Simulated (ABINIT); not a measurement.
# TiRh (Pm-3m) in ABINIT: equation of state

How stiff is TiRh in PBEsol, and what volume does it want? The cell is scaled to several volumes.

Everything below comes from runs of ABINIT 10.8.3 (patched build). Logs are shortened: lines on timing, memory, paths and dates and some standing lists are left out, and cuts for length are marked. The log counts tension as positive stress, the text compression.

## (1) Starting point

It takes space group Pm-3m (No. 221, cubic). Conventional cell: a = 3.115 Å, b = 3.115 Å, c = 3.115 Å, α = 90.00°, β = 90.00°, γ = 90.00°. Rh (site symmetry m-3m) is surrounded by 8 Ti at 2.70 Å. Ti (site symmetry m-3m) is surrounded by 8 Rh at 2.70 Å.

The cell comes from a database or a generator and needn't be the stable form of this composition.

## (2) Equation of state, PBEsol

Input file run.abi:

```
# Datasets: one volume each
ndtset 7
getwfk -1
scalecart1 3*0.9795861087
scalecart2 3*0.9864848297
scalecart3 3*0.9932883884
scalecart4 3*1.0000000000
scalecart5 3*1.0066227096
scalecart6 3*1.0131594038
scalecart7 3*1.0196128224

# Pseudopotentials
pp_dirpath "./"
pseudos "Rh.upf, Ti.upf"

# Structure
acell 3*1.0
rprim
     5.8868786029     0.0000000000     0.0000000000
     0.0000000000     5.8868786029     0.0000000000
     0.0000000000     0.0000000000     5.8868786029
ntypat 2
znucl 45 22
natom 2
typat 1 2
xred
     0.0000000000     0.0000000000     0.0000000000
     0.5000000000     0.5000000000     0.5000000000

# Plane-wave basis
ecut 44.0

# k points
kptopt 1
ngkpt 9 9 9
nshiftk 1
shiftk 0.0 0.0 0.0

# Exchange and correlation
ixc -116133

# Bands and occupations
nband 19
occopt 3
tsmear 0.05 eV

# SCF cycle
nstep 100
tolvrs 1.0e-10

# Output
iomode 3
prtwf 1
prtden 0
prteig 0
prtebands 0
```

Potentials or basis: PseudoDojo NC SR PBEsol v0.4.1 standard.

Run with:

```
abinit run.abi > log 2>&1
```

run.abo:

```text
.Version 10.8.3 of ABINIT
 DATASET    1 : space group Pm -3 m (#221); Bravais cP (primitive cubic)
================================================================================
 Values of the parameters that define the memory need for DATASET  1.
     intxc =       0    ionmov =       0      iscf =       7    lmnmax =       6
     lnmax =       6     mgfft =      36  mpssoang =       3    mqgrid =    3001
     natom =       2  nloc_mem =       1    nspden =       1   nspinor =       1
    nsppol =       1      nsym =      48    n1xccc =    2501    ntypat =       2
    occopt =       3   xclevel =       2
       mpw =        2693          nfft =       46656          nkpt =          35
================================================================================
================================================================================
[... 61 lines left out ...]
 DATASET    7 : space group Pm -3 m (#221); Bravais cP (primitive cubic)
================================================================================
 Values of the parameters that define the memory need for DATASET  7.
     intxc =       0    ionmov =       0      iscf =       7    lmnmax =       6
     lnmax =       6     mgfft =      36  mpssoang =       3    mqgrid =    3001
     natom =       2  nloc_mem =       1    nspden =       1   nspinor =       1
    nsppol =       1      nsym =      48    n1xccc =    2501    ntypat =       2
    occopt =       3   xclevel =       2
       mpw =        3055          nfft =       46656          nkpt =          35
================================================================================
================================================================================

--------------------------------------------------------------------------------
------------- Echo of variables that govern the present computation ------------
--------------------------------------------------------------------------------
 -outvars: echo values of preprocessed input variables --------
            acell      1.0000000000E+00  1.0000000000E+00  1.0000000000E+00 Bohr
              amu      1.02905500E+02  4.78800000E+01
             ecut      4.40000000E+01 Hartree
           getwfk          -1
              ixc     -116133
           jdtset        1    2    3    4    5    6    7
         kptrlatt        9    0    0      0    9    0      0    0    9
          kptrlen1     5.19003405E+01
          kptrlen2     5.22658479E+01
          kptrlen3     5.26263134E+01
          kptrlen4     5.29819074E+01
          kptrlen5     5.33327912E+01
          kptrlen6     5.36791177E+01
          kptrlen7     5.40210322E+01
            natom           2
            nband          19
           ndtset           7
            ngfft          36      36      36
             nkpt          35
            nstep         100
             nsym          48
           ntypat           2
           occopt           3
           prtden           0
        prtebands           0
           prteig           0
            rprim1     5.7667045030E+00  0.0000000000E+00  0.0000000000E+00
                       0.0000000000E+00  5.7667045030E+00  0.0000000000E+00
                       0.0000000000E+00  0.0000000000E+00  5.7667045030E+00
            rprim2     5.8073164360E+00  0.0000000000E+00  0.0000000000E+00
                       0.0000000000E+00  5.8073164360E+00  0.0000000000E+00
                       0.0000000000E+00  0.0000000000E+00  5.8073164360E+00
            rprim3     5.8473681602E+00  0.0000000000E+00  0.0000000000E+00
                       0.0000000000E+00  5.8473681602E+00  0.0000000000E+00
                       0.0000000000E+00  0.0000000000E+00  5.8473681602E+00
            rprim4     5.8868786029E+00  0.0000000000E+00  0.0000000000E+00
                       0.0000000000E+00  5.8868786029E+00  0.0000000000E+00
                       0.0000000000E+00  0.0000000000E+00  5.8868786029E+00
            rprim5     5.9258656903E+00  0.0000000000E+00  0.0000000000E+00
                       0.0000000000E+00  5.9258656903E+00  0.0000000000E+00
                       0.0000000000E+00  0.0000000000E+00  5.9258656903E+00
            rprim6     5.9643464156E+00  0.0000000000E+00  0.0000000000E+00
                       0.0000000000E+00  5.9643464156E+00  0.0000000000E+00
                       0.0000000000E+00  0.0000000000E+00  5.9643464156E+00
            rprim7     6.0023369074E+00  0.0000000000E+00  0.0000000000E+00
                       0.0000000000E+00  6.0023369074E+00  0.0000000000E+00
                       0.0000000000E+00  0.0000000000E+00  6.0023369074E+00
          spgroup         221
           tolvrs      1.00000000E-10
           tsmear      1.83746611E-03 Hartree
            typat      1  2
           xangst1     0.0000000000E+00  0.0000000000E+00  0.0000000000E+00
                       1.5258043015E+00  1.5258043015E+00  1.5258043015E+00
           xangst2     0.0000000000E+00  0.0000000000E+00  0.0000000000E+00
                       1.5365497562E+00  1.5365497562E+00  1.5365497562E+00
           xangst3     0.0000000000E+00  0.0000000000E+00  0.0000000000E+00
                       1.5471469860E+00  1.5471469860E+00  1.5471469860E+00
           xangst4     0.0000000000E+00  0.0000000000E+00  0.0000000000E+00
                       1.5576009989E+00  1.5576009989E+00  1.5576009989E+00
           xangst5     0.0000000000E+00  0.0000000000E+00  0.0000000000E+00
                       1.5679165380E+00  1.5679165380E+00  1.5679165380E+00
           xangst6     0.0000000000E+00  0.0000000000E+00  0.0000000000E+00
                       1.5780980995E+00  1.5780980995E+00  1.5780980995E+00
           xangst7     0.0000000000E+00  0.0000000000E+00  0.0000000000E+00
                       1.5881499507E+00  1.5881499507E+00  1.5881499507E+00
            xcart1     0.0000000000E+00  0.0000000000E+00  0.0000000000E+00
                       2.8833522515E+00  2.8833522515E+00  2.8833522515E+00
            xcart2     0.0000000000E+00  0.0000000000E+00  0.0000000000E+00
                       2.9036582180E+00  2.9036582180E+00  2.9036582180E+00
            xcart3     0.0000000000E+00  0.0000000000E+00  0.0000000000E+00
                       2.9236840801E+00  2.9236840801E+00  2.9236840801E+00
            xcart4     0.0000000000E+00  0.0000000000E+00  0.0000000000E+00
                       2.9434393014E+00  2.9434393014E+00  2.9434393014E+00
            xcart5     0.0000000000E+00  0.0000000000E+00  0.0000000000E+00
                       2.9629328452E+00  2.9629328452E+00  2.9629328452E+00
            xcart6     0.0000000000E+00  0.0000000000E+00  0.0000000000E+00
                       2.9821732078E+00  2.9821732078E+00  2.9821732078E+00
            xcart7     0.0000000000E+00  0.0000000000E+00  0.0000000000E+00
                       3.0011684537E+00  3.0011684537E+00  3.0011684537E+00
             xred      0.0000000000E+00  0.0000000000E+00  0.0000000000E+00
                       5.0000000000E-01  5.0000000000E-01  5.0000000000E-01
            znucl       45.00000   22.00000

================================================================================

 chkinp: Checking input parameters for consistency, jdtset=   1.

 chkinp: Checking input parameters for consistency, jdtset=   2.
[... 29 lines left out ...]
 getcut: wavevector=  0.0000  0.0000  0.0000  ngfft=  36  36  36
         ecut(hartree)=     44.000   => boxcut(ratio)=   2.09066

--- Pseudopotential description ------------------------------------------------
- pspini: atom type   1  psp file is ./Rh.upf
12 -116133 2 -1 1568                          pspcod,pspxc,lmax,lloc,mmax
     nproj     2     2     2

- pspini: atom type   2  psp file is ./Ti.upf
12 -116133 2 -1 1586                          pspcod,pspxc,lmax,lloc,mmax
     nproj     2     2     2

   1.05215541E+03                                ecore*ucvol(ha*bohr**3)
--------------------------------------------------------------------------------

================================================================================

--- !BeginCycle
iteration_state: {dtset: 1, }
solver: {iscf: 7, nstep: 100, nline: 4, wfoptalg: 0, }
tolerances: {tolvrs: 1.00E-10, }
...
[... 1058 lines left out ...]
-Cartesian components of stress tensor (GPa)         [Pressure= -1.6657E+01 GPa]
- sigma(1 1)=  1.66568780E+01  sigma(3 2)=  0.00000000E+00
- sigma(2 2)=  1.66568780E+01  sigma(3 1)=  0.00000000E+00
- sigma(3 3)=  1.66568780E+01  sigma(2 1)=  0.00000000E+00

== END DATASET(S) ==============================================================
================================================================================

 -outvars: echo values of variables after computation  --------
            acell      1.0000000000E+00  1.0000000000E+00  1.0000000000E+00 Bohr
           etotal1    -1.7657005402E+02
           etotal2    -1.7657034475E+02
           etotal3    -1.7657003706E+02
           etotal4    -1.7656919488E+02
           etotal5    -1.7656787525E+02
           etotal6    -1.7656613010E+02
           etotal7    -1.7656400491E+02
            fcart1    -0.0000000000E+00 -0.0000000000E+00 -0.0000000000E+00
                      -0.0000000000E+00 -0.0000000000E+00 -0.0000000000E+00
            fcart2    -0.0000000000E+00 -0.0000000000E+00 -0.0000000000E+00
                      -0.0000000000E+00 -0.0000000000E+00 -0.0000000000E+00
            fcart3    -0.0000000000E+00 -0.0000000000E+00 -0.0000000000E+00
                      -0.0000000000E+00 -0.0000000000E+00 -0.0000000000E+00
            fcart4    -0.0000000000E+00 -0.0000000000E+00 -0.0000000000E+00
                      -0.0000000000E+00 -0.0000000000E+00 -0.0000000000E+00
            fcart5    -0.0000000000E+00 -0.0000000000E+00 -0.0000000000E+00
                      -0.0000000000E+00 -0.0000000000E+00 -0.0000000000E+00
[... 38 lines left out ...]
                       0.0000000000E+00  0.0000000000E+00  0.0000000000E+00
           xangst1     0.0000000000E+00  0.0000000000E+00  0.0000000000E+00
                       1.5258043015E+00  1.5258043015E+00  1.5258043015E+00
           xangst2     0.0000000000E+00  0.0000000000E+00  0.0000000000E+00
                       1.5365497562E+00  1.5365497562E+00  1.5365497562E+00
           xangst3     0.0000000000E+00  0.0000000000E+00  0.0000000000E+00
                       1.5471469860E+00  1.5471469860E+00  1.5471469860E+00
           xangst4     0.0000000000E+00  0.0000000000E+00  0.0000000000E+00
                       1.5576009989E+00  1.5576009989E+00  1.5576009989E+00
           xangst5     0.0000000000E+00  0.0000000000E+00  0.0000000000E+00
                       1.5679165380E+00  1.5679165380E+00  1.5679165380E+00
           xangst6     0.0000000000E+00  0.0000000000E+00  0.0000000000E+00
                       1.5780980995E+00  1.5780980995E+00  1.5780980995E+00
           xangst7     0.0000000000E+00  0.0000000000E+00  0.0000000000E+00
                       1.5881499507E+00  1.5881499507E+00  1.5881499507E+00
             xred      0.0000000000E+00  0.0000000000E+00  0.0000000000E+00
                       5.0000000000E-01  5.0000000000E-01  5.0000000000E-01
 Calculation completed.
```

Run time: 8.4 min. Hardware: 1 thread of Arm Neoverse V1, shared host; peak memory 0.12 GiB.

What came out:

```
Equilibrium volume                      : 14.50 Å³/atom
Bulk modulus                            : 208 GPa
Pressure derivative of the bulk modulus : 4.5
```

Energy against volume, from the lowest point:
```csv
volume (Å³/atom),energy (meV/atom)
14.209,3.96
14.511,0.00
14.813,4.19
15.116,15.64
15.418,33.60
15.720,57.34
16.023,86.26
```

Caveat: pressures at fixed basis lie under the slope of the energies.
